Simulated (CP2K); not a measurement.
Runs of CP2K 2026.2 on CO2. It takes space group I-42d (No. 122, tetragonal). The conventional cell has a = 3.949 Å, b = 3.949 Å, c = 6.028 Å, α = 90.00°, β = 90.00°, γ = 90.00°. O (site symmetry 2) is surrounded by 2 C at 1.40 Å. C (site symmetry -4) is surrounded by 4 O at 1.40 Å. The cell comes from a database or a generator and needn't be the stable form of this composition.

```csv
potentials or basis,quickstep method,MIXING ALPHA,ADDED_MOS,CUTOFF of the grids,gap on the mesh (eV),pressure (GPa),largest force (eV/Å)
"GTH_POTENTIALS O GTH-PBE-q6, C GTH-PBE-q4; DZVP-MOLOPT-SR-GTH basis",GPW,0.4,[18],700 Ry,7.66,(c),0.16
"GTH_POTENTIALS O GTH-PBE-q6, C GTH-PBE-q4; TZVP-MOLOPT-GTH basis",GPW,0.4,[18],700 Ry,7.61,-2.5,0.10
"POTENTIAL_UZH O GTH-PBE-q6, C GTH-PBE-q4; DZVP-MOLOPT-PBE-GTH basis",GPW,0.4,[18],700 Ry,7.66,0.0,(a)
"POTENTIAL_UZH O GTH-PBE-q6, C GTH-PBE-q4; TZV2P-MOLOPT-PBE-GTH basis",GPW,0.4,[18],700 Ry,7.55,(b),0.08
"GTH_POTENTIALS O GTH-PBE-q6, C GTH-PBE-q4; SZV-MOLOPT-SR-GTH basis",GPW,0.4,[8],700 Ry,7.61,45.9,3.26
all electrons (GAPW); pob-DZVP-rev2 basis,GAPW,0.2,[18],500 Ry,7.82,-4.7,0.07
all electrons (GAPW); pob-TZVP-rev2 basis,GAPW,0.2,[18],500 Ry,(d),-2.5,0.08
"POTENTIAL_UZH O GTH-PBE-q6, C GTH-PBE-q4; TZVP-MOLOPT-PBE-GTH basis",GPW,0.4,[18],700 Ry,7.61,-0.1,0.32
"POTENTIAL_UZH O GTH-PBE-q6, C GTH-PBE-q4; ccGRB-D basis",GPW,0.4,[18],700 Ry,7.94,2.4,0.51
```

Alike in all rows: task band structure; level PBEsol; no spin polarisation; cell as given; k mesh 9 × 9 × 9; smearing fermi-dirac 0.05 eV.

Task: Estimate the missing entries.

Result: (a) 0.37; (b) -2.2; (c) -2.1; (d) 7.65.

Caveats: the basis of atomic orbitals isn't converged, which shifts pressures, moduli and gaps; the potentials were made for another functional, which shifts forces and pressure (some runs); a minimal basis gives rough bond lengths, pressures and levels (some runs); the pressure on the cell as given is tens of GPa (some runs).

A k mesh can miss the band edges.

The runs don't all hold the same shells in valence.

Cost: 9 timed runs behind this (PBEsol band structure; inputs of 6 atoms) needed 11 s to 1.7 min of wall time each (median 25 s), on 4 MPI ranks of Arm Neoverse V1. Launch command: `OMP_NUM_THREADS=1 mpirun -n 4 cp2k.psmp -i co2_bands.inp -o co2_bands.out`. The hosts were shared with other jobs, which can slow a run.
